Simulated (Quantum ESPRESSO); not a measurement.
# MoP (P-6m2) in Quantum ESPRESSO: further runs, part 2 of 2

Quantum ESPRESSO 7.5. Earlier steps stand in the parts before.

### 5 Band structure, PBE

Input file pw.in:

```
&CONTROL
  calculation = 'scf'
  prefix = 'pwscf'
  outdir = './tmp'
  pseudo_dir = './pseudo'
  tprnfor = .true.
  tstress = .true.
  disk_io = 'low'
/
&SYSTEM
  ibrav = 0
  celldm(1) = 8
  nat = 2
  ntyp = 2
  ecutwfc = 80
  nbnd = 16
  occupations = 'smearing'
  smearing = 'fd'
  degauss = 0.00367493
/
&ELECTRONS
  conv_thr = 4d-10
  electron_maxstep = 120
  mixing_beta = 0.5
/
ATOMIC_SPECIES
Mo    95.9500 Mo.upf
P     30.9738 P.upf
CELL_PARAMETERS alat
  0.7613234124586   0.0000000000000   0.0000000000000
 -0.3806617062293   0.6593254156857   0.0000000000000
  0.0000000000000   0.0000000000000   0.7537645079601
ATOMIC_POSITIONS crystal
Mo     0.0000000000    0.0000000000    0.0000000000
P      0.3333333333    0.6666666667    0.5000000000
K_POINTS automatic
10 10 8 0 0 0
```

Input file bands.in:

```
&CONTROL
  calculation = 'bands'
  prefix = 'pwscf'
  outdir = './tmp'
  pseudo_dir = './pseudo'
  disk_io = 'low'
  verbosity = 'high'
/
&SYSTEM
  ibrav = 0
  celldm(1) = 8
  nat = 2
  ntyp = 2
  ecutwfc = 80
  nbnd = 16
  occupations = 'smearing'
  smearing = 'fd'
  degauss = 0.00367493
/
&ELECTRONS
  conv_thr = 1d-08
  electron_maxstep = 120
  mixing_beta = 0.5
  diago_full_acc = .true.
  startingwfc = 'random'
/
ATOMIC_SPECIES
Mo    95.9500 Mo.upf
P     30.9738 P.upf
CELL_PARAMETERS alat
  0.7613234124586   0.0000000000000   0.0000000000000
 -0.3806617062293   0.6593254156857   0.0000000000000
  0.0000000000000   0.0000000000000   0.7537645079601
ATOMIC_POSITIONS crystal
Mo     0.0000000000    0.0000000000    0.0000000000
P      0.3333333333    0.6666666667    0.5000000000
K_POINTS crystal
60
 0.0000000000  0.0000000000  0.0000000000 1
 0.0833333333  0.0000000000  0.0000000000 1
 0.1666666667  0.0000000000  0.0000000000 1
 0.2500000000  0.0000000000  0.0000000000 1
 0.3333333333  0.0000000000  0.0000000000 1
 0.4166666667  0.0000000000  0.0000000000 1
 0.5000000000  0.0000000000  0.0000000000 1
 0.4444444444  0.1111111111  0.0000000000 1
 0.3888888889  0.2222222222  0.0000000000 1
 0.3333333333  0.3333333333  0.0000000000 1
 0.2916666667  0.2916666667  0.0000000000 1
 0.2500000000  0.2500000000  0.0000000000 1
 0.2083333333  0.2083333333  0.0000000000 1
 0.1666666667  0.1666666667  0.0000000000 1
 0.1250000000  0.1250000000  0.0000000000 1
 0.0833333333  0.0833333333  0.0000000000 1
 0.0416666667  0.0416666667  0.0000000000 1
 0.0000000000  0.0000000000  0.0000000000 1
 0.0000000000  0.0000000000  0.0833333333 1
 0.0000000000  0.0000000000  0.1666666667 1
 0.0000000000  0.0000000000  0.2500000000 1
 0.0000000000  0.0000000000  0.3333333333 1
 0.0000000000  0.0000000000  0.4166666667 1
 0.0000000000  0.0000000000  0.5000000000 1
 0.0714285714  0.0000000000  0.5000000000 1
 0.1428571429  0.0000000000  0.5000000000 1
 0.2142857143  0.0000000000  0.5000000000 1
 0.2857142857  0.0000000000  0.5000000000 1
 0.3571428571  0.0000000000  0.5000000000 1
 0.4285714286  0.0000000000  0.5000000000 1
 0.5000000000  0.0000000000  0.5000000000 1
 0.4583333333  0.0833333333  0.5000000000 1
 0.4166666667  0.1666666667  0.5000000000 1
 0.3750000000  0.2500000000  0.5000000000 1
 0.3333333333  0.3333333333  0.5000000000 1
 0.2962962963  0.2962962963  0.5000000000 1
 0.2592592593  0.2592592593  0.5000000000 1
 0.2222222222  0.2222222222  0.5000000000 1
 0.1851851852  0.1851851852  0.5000000000 1
 0.1481481481  0.1481481481  0.5000000000 1
 0.1111111111  0.1111111111  0.5000000000 1
 0.0740740741  0.0740740741  0.5000000000 1
 0.0370370370  0.0370370370  0.5000000000 1
 0.0000000000  0.0000000000  0.5000000000 1
 0.5000000000  0.0000000000  0.5000000000 1
 0.5000000000  0.0000000000  0.4285714286 1
 0.5000000000  0.0000000000  0.3571428571 1
 0.5000000000  0.0000000000  0.2857142857 1
 0.5000000000  0.0000000000  0.2142857143 1
 0.5000000000  0.0000000000  0.1428571429 1
 0.5000000000  0.0000000000  0.0714285714 1
 0.5000000000  0.0000000000  0.0000000000 1
 0.3333333333  0.3333333333  0.0000000000 1
 0.3333333333  0.3333333333  0.0714285714 1
 0.3333333333  0.3333333333  0.1428571429 1
 0.3333333333  0.3333333333  0.2142857143 1
 0.3333333333  0.3333333333  0.2857142857 1
 0.3333333333  0.3333333333  0.3571428571 1
 0.3333333333  0.3333333333  0.4285714286 1
 0.3333333333  0.3333333333  0.5000000000 1
```

Potentials or basis: PseudoDojo 0.4 SR PBE stringent.

Launch:

```sh
OMP_NUM_THREADS=1 pw.x -in pw.in > pw.out
OMP_NUM_THREADS=1 pw.x -in bands.in > bands.out
```

pw.out:

```text
This program is part of the open-source Quantum ESPRESSO suite
     for quantum simulation of materials; please cite
[... 9 lines left out ...]
     --------------------
     sticks:   dense  smooth     PW     G-vecs:    dense   smooth      PW
     Sum         823     823    253                18737    18737    3055

     Using Slab Decomposition

     bravais-lattice index     =            0
     lattice parameter (alat)  =       8.0000  a.u.
     unit-cell volume          =     193.7201 (a.u.)^3
     number of atoms/cell      =            2
     number of atomic types    =            2
     number of electrons       =        19.00
     number of Kohn-Sham states=           16
     kinetic-energy cutoff     =      80.0000  Ry
     charge density cutoff     =     320.0000  Ry
     scf convergence threshold =      4.0E-10
     mixing beta               =       0.5000
[... 334 lines left out ...]

          k = 0.0000-0.7584-0.6633 (  2332 PWs)   bands (ev):

   -43.7649 -18.1896 -18.0486 -17.8054   6.2921  11.2597  12.1053  12.9641
    16.3541  18.8322  19.2355  20.9462  22.4591  23.5865  24.0611  25.7069

          k = 0.1314 0.2275 0.0000 (  2337 PWs)   bands (ev):
[... 196 lines left out ...]
   -43.7615 -18.1814 -17.9825 -17.9157   6.5290  10.6218  11.6634  14.1088
    16.0003  19.0020  20.6503  20.9353  21.8934  22.9682  23.0013  27.3803

     the Fermi energy is    17.3846 ev

!    total energy              =    -154.50712338 Ry
     estimated scf accuracy    <          3.0E-10 Ry
     smearing contrib. (-TS)   =      -0.00031109 Ry
     internal energy E=F+TS    =    -154.50681229 Ry

     The total energy is F=E-TS. E is the sum of the following terms:
     one-electron contribution =     -28.01394290 Ry
     hartree contribution      =      24.87339972 Ry
     xc contribution           =     -24.94861753 Ry
     ewald contribution        =    -126.41765158 Ry

     convergence has been achieved in   8 iterations

     Forces acting on atoms (cartesian axes, Ry/au):

     atom    1 type  1   force =     0.00000000    0.00000000    0.00000000
     atom    2 type  2   force =    -0.00000000   -0.00000000    0.00000000

     Total force =     0.000000     Total SCF correction =     0.000000

     Computing stress (Cartesian axis) and pressure

          total   stress  (Ry/bohr**3)                   (kbar)     P=       27.58
   0.00020123  -0.00000000   0.00000000           29.60       -0.00        0.00
   0.00000000   0.00020123   0.00000000            0.00       29.60        0.00
   0.00000000  -0.00000000   0.00015989            0.00       -0.00       23.52

=------------------------------------------------------------------------------=
   JOB DONE.
=------------------------------------------------------------------------------=
```

Results:

```yaml
Free_energy: -2102.1765 eV
Pressure: 2.8 GPa
Band_gap_on_the_k_mesh: none (metal or under the smearing width)
```

Stress tensor (GPa, compression positive):
```
2.96 0.00 0.00
0.00 2.96 0.00
0.00 0.00 2.35
```

Levels at the corners of the path, in eV from the Fermi level:
```tsv
point	band 5	band 6	band 7	band 8	band 9	band 10	band 11	band 12	band 13	band 14
Γ	-13.92	-4.17	-3.29	-3.29	-0.70	0.29	0.29	4.14	4.14	5.58
M	-11.29	-7.24	-3.93	-3.72	-1.26	-0.41	1.73	2.37	4.66	6.14
K	-10.86	-6.55	-5.24	-3.74	-1.51	-0.06	0.69	0.81	6.84	8.83
Γ	-13.92	-4.17	-3.29	-3.29	-0.70	0.29	0.29	4.14	4.14	5.58
A	-11.48	-7.82	-2.71	-2.71	-1.66	-1.66	1.34	2.95	2.95	7.92
L	-11.09	-6.12	-5.28	-4.42	-1.03	1.45	1.85	3.56	5.07	6.20
H	-10.82	-6.87	-5.69	-3.24	-1.30	1.56	3.30	4.23	4.29	4.98
A	-11.48	-7.82	-2.71	-2.71	-1.66	-1.66	1.34	2.95	2.95	7.92
L	-11.09	-6.12	-5.28	-4.42	-1.03	1.45	1.85	3.56	5.07	6.20
M	-11.29	-7.24	-3.93	-3.72	-1.26	-0.41	1.73	2.37	4.66	6.14
K	-10.86	-6.55	-5.24	-3.74	-1.51	-0.06	0.69	0.81	6.84	8.83
H	-10.82	-6.87	-5.69	-3.24	-1.30	1.56	3.30	4.23	4.29	4.98
```

### 6 Band structure, PBE

pw.in is that of step 5.

bands.in is that of step 5.

Potentials or basis: PseudoDojo 0.4.1 SR PBE standard.

Launch:

```sh
OMP_NUM_THREADS=1 pw.x -in pw.in > pw.out
OMP_NUM_THREADS=1 pw.x -in bands.in > bands.out
```

Results (log left out):

```yaml
Free_energy: -2102.1765 eV
Pressure: 2.8 GPa
Band_gap_on_the_k_mesh: none (metal or under the smearing width)
```

Stress tensor (GPa, compression positive):
```
2.96 0.00 0.00
0.00 2.96 0.00
0.00 0.00 2.35
```

Levels at the corners of the path, in eV from the Fermi level:
| point | band 5 | band 6 | band 7 | band 8 | band 9 | band 10 | band 11 | band 12 | band 13 | band 14 |
| --- | --- | --- | --- | --- | --- | --- | --- | --- | --- | --- |
| Γ | -13.92 | -4.17 | -3.29 | -3.29 | -0.70 | 0.29 | 0.29 | 4.14 | 4.14 | 5.58 |
| M | -11.29 | -7.24 | -3.93 | -3.72 | -1.26 | -0.41 | 1.73 | 2.37 | 4.66 | 6.14 |
| K | -10.86 | -6.55 | -5.24 | -3.74 | -1.51 | -0.06 | 0.69 | 0.81 | 6.84 | 8.83 |
| Γ | -13.92 | -4.17 | -3.29 | -3.29 | -0.70 | 0.29 | 0.29 | 4.14 | 4.14 | 5.58 |
| A | -11.48 | -7.82 | -2.71 | -2.71 | -1.66 | -1.66 | 1.34 | 2.95 | 2.95 | 7.92 |
| L | -11.09 | -6.12 | -5.28 | -4.42 | -1.03 | 1.45 | 1.85 | 3.56 | 5.07 | 6.20 |
| H | -10.82 | -6.87 | -5.69 | -3.24 | -1.30 | 1.56 | 3.30 | 4.23 | 4.29 | 4.98 |
| A | -11.48 | -7.82 | -2.71 | -2.71 | -1.66 | -1.66 | 1.34 | 2.95 | 2.95 | 7.92 |
| L | -11.09 | -6.12 | -5.28 | -4.42 | -1.03 | 1.45 | 1.85 | 3.56 | 5.07 | 6.20 |
| M | -11.29 | -7.24 | -3.93 | -3.72 | -1.26 | -0.41 | 1.73 | 2.37 | 4.66 | 6.14 |
| K | -10.86 | -6.55 | -5.24 | -3.74 | -1.51 | -0.06 | 0.69 | 0.81 | 6.84 | 8.83 |
| H | -10.82 | -6.87 | -5.69 | -3.24 | -1.30 | 1.56 | 3.30 | 4.23 | 4.29 | 4.98 |

### 7 Overview

```tsv
potentials or basis	cutoff (eV)	gap on the mesh (eV)	pressure (GPa)
unnamed-code NC SR PBE	1088	none	2.6
GBRV 1.5 PBE	612	none	2.1
JTH 2.0 PBE	612	none	2.8
PseudoDojo 0.4 SR PBE stringent	1088	none	2.8
PseudoDojo 0.4.1 SR PBE standard	1088	none	2.8
```

Alike in all rows: task band structure; level PBE; no spin polarisation; cell as given; k mesh 10 × 10 × 8; smearing fermi-dirac 0.05 eV.

Caveats: the cutoff is low for these files, which shifts pressure and relaxed volume (some runs).

Absolute energies hang on the potentials; compare differences alone.
